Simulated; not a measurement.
TiBe2:

```xyz
6
Lattice="0.0000 3.2189 3.2189 3.2189 0.0000 3.2189 3.2189 3.2189 0.0000" Properties=species:S:1:pos:R:3 pbc="T T T"
Ti    3.2189    3.2189    3.2189
Ti    4.8283    4.8283    4.8283
Be    0.8047    0.8047    0.8047
Be    0.8047    2.4141    2.4141
Be    2.4141    2.4141    0.8047
Be    2.4141    0.8047    2.4141
```

The cell comes from a database or a generator and needn't be the stable form of this composition.

* Program: an electronic-structure code
* Task: single point
* Functional: PBE
* Potentials or basis: built-in PAW
* Cutoff: 420 eV (not typed: the program's choice for these potentials)
* k mesh: 7 × 7 × 7
* Occupations: fermi-dirac, width 0.05 eV
* Spin: no spin polarisation

On this cell: pressure -1.0 GPa; largest force zero by symmetry; band gap on the k mesh none (metal or under the smearing width).

The same run follows on a disturbed copy (atoms moved at random, drawn with an rms of 0.05 Å):

```
CELL_PARAMETERS angstrom
0.00000 3.21886 3.21886
3.21886 0.00000 3.21886
3.21886 3.21886 0.00000
ATOMIC_POSITIONS crystal
Ti 0.49449 0.49355 0.51129
Ti 0.75608 0.74719 0.74831
Be 0.12525 0.12472 0.11696
Be 0.62078 0.13056 0.11563
Be 0.12348 0.12034 0.62030
Be 0.12372 0.62733 0.12528
```

Question: What changes?

Answer: The energy (extrapolated to zero smearing) moves by +4.4 meV/atom; pressure -0.9 GPa; largest force 0.465 eV/Å; band gap on the k mesh none (metal or under the smearing width).

Forces in eV/Å, atoms in the order of the input:
```
Ti  -0.239 -0.283  0.281
Ti   0.026 -0.223 -0.135
Be   0.142  0.142 -0.066
Be   0.033  0.285 -0.078
Be   0.136  0.078  0.092
Be  -0.097  0.002 -0.094
```

Stress tensor (GPa, compression positive):
```
-0.94  0.01  0.02
 0.01 -0.84 -0.06
 0.02 -0.06 -0.87
```

Timing: of two timed runs behind this (PBE single point; inputs of 6 atoms), the shorter took 0.87 s of wall time and the longer 8.7 s, on 2 threads of Arm Neoverse V2. Launch command: `dft run input.yaml --threads 2 --pin off --max-ram 5120MiB --backend cpu --events-out ev --progress --plain --runs-dir out`. The hosts were shared, and the program was a development build.
